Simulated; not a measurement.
# HgPd: frozen-core PAW against all-electron methods

```
Hg Pd
1.0
     3.02995    0.00000    0.00000
     0.00000    3.02995    0.00000
     0.00000    0.00000    3.69200
Hg Pd
1 1
Direct
  0.00000 0.00000 0.00000
  0.50000 0.50000 0.50000
```

Atom numbers follow the list: Hg1, Pd2.

The geometry is COD entry 1537801, unchecked; take it as a test cell.

Spin polarisation is left out, and whether a magnetic state lies lower isn't shown here.

Spin–orbit coupling is left out, though it moves levels of the heavy atoms by tenths of an eV or more.

Levels of theory: DFT, LDA, PAW with the program's default frozen-core files, scalar-relativistic; DFT, LDA, all-electron LAPW, scalar-relativistic.

For PAW: a Γ-centred 11×11×9 k mesh, Fermi–Dirac smearing of 0.05 eV, cutoff 420 eV, no spin polarisation; the PAW files were made with PBE, and the program remakes their frozen cores for this functional. LAPW targets a basis error of 0.5 meV/atom. The runs share mesh, smearing and spin set-up. Plane-wave (PAW) pressures include the program's estimate of the Pulay term.

Stress and pressure are positive in compression.

Levels count from the Fermi level.

PAW results:

```csv
quantity,PAW
pressure (GPa),-4.61
stress xx (GPa),-4.86
stress zz (GPa),-4.10
highest filled level at A (eV),-0.847
lowest empty level at A (eV),1.467
highest filled level at R (eV),-0.886
lowest empty level at R (eV),1.965
highest filled level at Z (eV),-1.572
lowest empty level at Z (eV),12.697
```

Task: What does full-potential LAPW give for the same quantities?

Result: 
```json
{"quantity": "pressure (GPa)", "LAPW": "-4.60"}
{"quantity": "stress xx (GPa)", "LAPW": "-4.86"}
{"quantity": "stress zz (GPa)", "LAPW": "-4.08"}
{"quantity": "highest filled level at A (eV)", "LAPW": "-0.846"}
{"quantity": "lowest empty level at A (eV)", "LAPW": "1.466"}
{"quantity": "highest filled level at R (eV)", "LAPW": "-0.887"}
{"quantity": "lowest empty level at R (eV)", "LAPW": "1.966"}
{"quantity": "highest filled level at Z (eV)", "LAPW": "-1.573"}
{"quantity": "lowest empty level at Z (eV)", "LAPW": "12.695"}
```

Time and hardware: of two timed runs behind this (inputs of 2 atoms), the shorter took 3 s of wall time and the longer 18 s, on one thread of AMD EPYC 9R45 (Zen 5). Launch command: `dft run input.yaml --threads 1 --pin off --max-ram 2048MiB --backend cpu --events-out ev --progress --plain --runs-dir out`. The hosts were shared, so the times are rough. The program was a development build.
